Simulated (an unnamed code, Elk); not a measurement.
**Bands of TlCl**

```yaml
crystal:
  lattice:
    - [3.83400, 0.00000, 0.00000]
    - [0.00000, 3.83400, 0.00000]
    - [0.00000, 0.00000, 3.83400]
  atoms:
    - { symbol: Tl, position: [0.00000, 0.00000, 0.00000] }
    - { symbol: Cl, position: [0.50000, 0.50000, 0.50000] }
```

Atoms are numbered in the order listed.

The cell is COD entry 9008794, as deposited and not checked against the literature; nothing was relaxed. It is an old determination, and later ones may differ.

Spin–orbit coupling is left out, though it moves levels of the heavy atoms by tenths of an eV or more.

The calculation used DFT, PBE, all-electron APW+lo, Dirac cores, scalar-relativistic bands in Elk 11.2.3 with local patches.

Settings: a Γ-centred 6×6×6 k mesh, Fermi–Dirac smearing of 0.0136 eV, R·Kmax = 8 on the mean sphere radius, lmax = 10, no spin polarisation; Elk's stock basis has no local orbital for empty d or f shells, so empty levels can lie too high; the unnamed code's LAPW agrees with Elk's plain run of this crystal within 0.15 eV in the gap (where the two part, Elk's levels and gaps are left out).

Points in fractions of the reciprocal vectors of this cell: Γ (0, 0, 0), X (0, 0.5, 0), M (0.5, 0.5, 0), R (0.5, 0.5, 0.5). The path joins them by straight lines in the order Γ–X–M–Γ–R–X–R–M; legs that retrace an earlier one aren't tabulated. Energies are in eV from the top of the valence band.

(1) List the levels at Γ between -8 and 6 eV.

(2) List the levels at M between -8 and 6 eV.

(3) List the levels at X between -8 and 6 eV.

(4) What is the band gap?

(5) What is the character of the state at the top of the valence band on the path?

(6) What is the character of the state at the bottom of the conduction band on the path?

Results:

(1) -4.55, -1.53 (×3).

(2) -3.36, -2.99 (×2), -1.06, 4.89 (×2).

(3) -5.44, -1.10 (×2), 0.00, 2.09.

(4) 2.09 eV, direct at X (0, 0.5, 0).

(5) Cl p 55 %, Tl s 29 % inside the spheres, with 16 % between them (or in higher l).

(6) Tl p 35 %, Cl s 7 % inside the spheres, with 57 % between them (or in higher l).

Wall times with 2 atoms in the input: unnamed code, 7.1 s, on one thread (processor not recorded). The unnamed code was a development build.
